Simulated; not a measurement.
# H2SO4: a single-point run

Wanted: field gradients for H2SO4.

Computed with an electronic-structure code (DFT, PBE, plane-wave PAW, default files, scalar-relativistic, unless a step's input says otherwise).

1 further run of the same task is left out (it didn't finish).

## Step 1: The system as given

It takes space group Cc (No. 9, monoclinic). Conventional cell: a = 9.024 Å, b = 4.773 Å, c = 8.219 Å, α = 90.00°, β = 112.69°, γ = 90.00°. H (site symmetry 1) is surrounded by 1 O at 0.99 Å. H (site symmetry 1) is surrounded by 1 O at 0.98 Å. S (site symmetry 1) has 4 O at 1.43 to 1.59 Å as nearest neighbours. Around O (site symmetry 1) lie 1 S at 1.43 Å. Around O (site symmetry 1) lie 1 H at 0.99 Å. Around O (site symmetry 1) lie 1 H at 0.98 Å.

Structure file:

```
CELL_PARAMETERS angstrom
4.51225 -2.38665 0.00000
4.51225 2.38665 0.00000
-3.17098 0.00000 7.58270
ATOMIC_POSITIONS crystal
H 0.60790 0.48369 0.60482
H 0.48369 0.60790 0.10482
H 0.28096 0.16366 0.91710
H 0.16366 0.28096 0.41711
S 0.89813 0.08541 0.74709
S 0.08541 0.89813 0.24709
O 0.72914 0.30340 0.88841
O 0.73474 0.24565 0.57819
O 0.24565 0.73474 0.07819
O 0.30340 0.72914 0.38841
O 0.24864 0.04273 0.79734
O 0.94309 0.76701 0.68043
O 0.76701 0.94309 0.18043
O 0.04273 0.24864 0.29734
```

## Step 2: The calculation

Input file input.yaml:

```yaml
crystal:
  lattice:
    - [4.51225, -2.386651, 0.0]
    - [4.51225, 2.386651, 0.0]
    - [-3.170984, 0.0, 7.582702]
  atoms:
    - { symbol: H, position: [0.607896, 0.483691, 0.604822] }
    - { symbol: H, position: [0.483691, 0.607896, 0.104822] }
    - { symbol: H, position: [0.280962, 0.163658, 0.917105] }
    - { symbol: H, position: [0.163658, 0.280962, 0.417105] }
    - { symbol: S, position: [0.898131, 0.085411, 0.74709] }
    - { symbol: S, position: [0.085411, 0.898131, 0.24709] }
    - { symbol: O, position: [0.729141, 0.3034, 0.888413] }
    - { symbol: O, position: [0.734743, 0.245654, 0.578188] }
    - { symbol: O, position: [0.245654, 0.734743, 0.078188] }
    - { symbol: O, position: [0.3034, 0.729141, 0.388413] }
    - { symbol: O, position: [0.248643, 0.042732, 0.797341] }
    - { symbol: O, position: [0.94309, 0.767005, 0.680432] }
    - { symbol: O, position: [0.767005, 0.94309, 0.180432] }
    - { symbol: O, position: [0.042732, 0.248643, 0.297341] }
kpoints:
  mp_grid: { grid: [5, 5, 3] }
scf:
  occupations: { method: fermi_dirac, width: 0.02 }
  max_iter: 80
hamiltonian:
  xc: pbe
  pseudopotentials: { kind: paw }
output:
  forces: true
  stress: true
  populations: true
  efg:
    quadrupole_moments_barn: { H: 0.00285783, S: -0.0694, O: -0.02558 }
    contact_densities: true
basis:
  ecutwfc: "120 eV"
```

The run is started by

```
dft run input.yaml --threads 1 --pin off --max-ram 2560MiB --backend cpu --events-out ev --progress --plain --runs-dir out
```

**Question.** How will this run end, and is anything wrong with its input?

The program finished normally, with warnings (cutoff below recommended). It gives a pressure of 19 GPa and a largest force of 6.6 eV/Å, which is large; a structure far from rest gives such values too, whatever the setting.

The suspect setting: basis.ecutwfc is 120 eV. With so few plane waves the basis is incomplete by a wide margin. The potentials' recommended cutoff is 420 eV.

To check: delete basis.ecutwfc (the default then holds).

Timing: of two timed runs behind this (inputs of 14 atoms), the shorter took 7.6 s of wall time and the longer 24 s, on one thread of Arm Neoverse V1. The hosts were shared, and the program was a development build.
